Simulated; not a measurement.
## SbPd under changes of volume

One of the cells (20.104 Å³/atom); the others are scaled copies at fixed shape and fractional positions:

```
CELL_PARAMETERS angstrom
4.07530 0.00000 0.00000
-2.03765 3.52931 0.00000
0.00000 0.00000 5.59100
ATOMIC_POSITIONS crystal
Sb 0.66667 0.33333 0.75000
Sb 0.33333 0.66667 0.25000
Pd 0.00000 0.00000 0.50000
Pd 0.00000 0.00000 0.00000
```

```yaml
Program: an electronic-structure code
Functional: PBE
Potentials_or_basis: built-in PAW
Cutoff: "420 eV (not typed: the program's choice for these potentials)"
k_mesh: 8 × 8 × 5
Occupations: fermi-dirac, width 0.05 eV
Spin: no spin polarisation
```

```tsv
volume (Å³/atom)	energy over the lowest point (meV/atom)	pressure (GPa)
18.898	98.45	15.5
19.300	64.09	12.0
19.702	37.91	8.9
20.104	?	?
20.506	6.93	3.6
20.908	0.78	1.3
21.310	0.00	-0.7
```

Task: What does the run at 20.104 Å³/atom give?

Result: Energy over the lowest point 19.08 meV/atom; pressure 6.1 GPa.

Worked out: A Birch-Murnaghan fit of order 3 (a polynomial in V^(-2/3)) to the other rows has its minimum at 21.17 Å³/atom with B0 = V·E''(V) = 106 GPa and B' = 4.4 at fixed shape and positions, which overstates the stiffness. It gives 19.10 meV/atom at 20.104 Å³/atom, against the run's 19.08, and -dE/dV = 6.1 GPa, against 6.1.

Energies are extrapolated to zero smearing.

Time and hardware: 7 timed runs behind this (PBE single point; inputs of 4 atoms) needed 4.6 to 7 s of wall time each (median 4.8 s), on 2 threads of Intel Xeon at 2.7 GHz. Launch command: `dft run input.yaml --threads 2 --pin off --max-ram 5120MiB --backend cpu --events-out ev --progress --plain --runs-dir out`. The hosts were shared with other jobs. The program was a development build.
